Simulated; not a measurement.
**Property card for Ga2S3**

The calculation used DFT PBE, scalar-relativistic, plane waves, PAW.

Plane waves to 420 eV, a k mesh through Γ of 6×6×6 on the computed 10-atom cell and Gaussian smearing (0.02 eV); no spin polarisation.

The structure is relaxed at this level of theory with its symmetry kept.

```xyz
10
Lattice="5.7184 -3.2747 0.0286 5.7184 3.2747 0.0286 -3.7109 0.0000 6.0834" Properties=species:S:1:pos:R:3 pbc="T T T"
Ga    5.7198   -0.6403    0.8016
Ga    3.8643    0.6403    3.8433
Ga    1.8632   -0.4244    0.7201
Ga    0.0078    0.4244    3.7618
S     2.0843   -2.6741    5.9869
S     3.9397    2.6741    2.9452
S     2.0086   -0.5635    3.0606
S     0.1532    0.5635    6.1023
S     7.6184    0.5821    0.1006
S     5.7630   -0.5821    3.1423
```

Problem. Formation energy from the elements' standard states (uncorrected)?

Solution. -0.671 eV/atom.

Problem. Kohn–Sham band gap?

Solution. 1.67 eV.

Problem. Löwdin character of the top 1 eV of the valence band?

Solution. S 3p 94 %.

Problem. Löwdin character of the lowest 1 eV of the conduction band?

Solution. Ga 4s 35 %, S 3p 31 %, Ga 4p 17 %, S 3s 11 %, unprojected 6 %.

Problem. Bader charges (e)?

Solution. Ga (2 in the cell) 1.22, Ga (2 in the cell) 1.22, S (2 in the cell) -0.79, S (2 in the cell) -0.83, S (2 in the cell) -0.82.

Cost: 1 run of about 10 core-minutes, on Arm Neoverse V2 (shared hosts).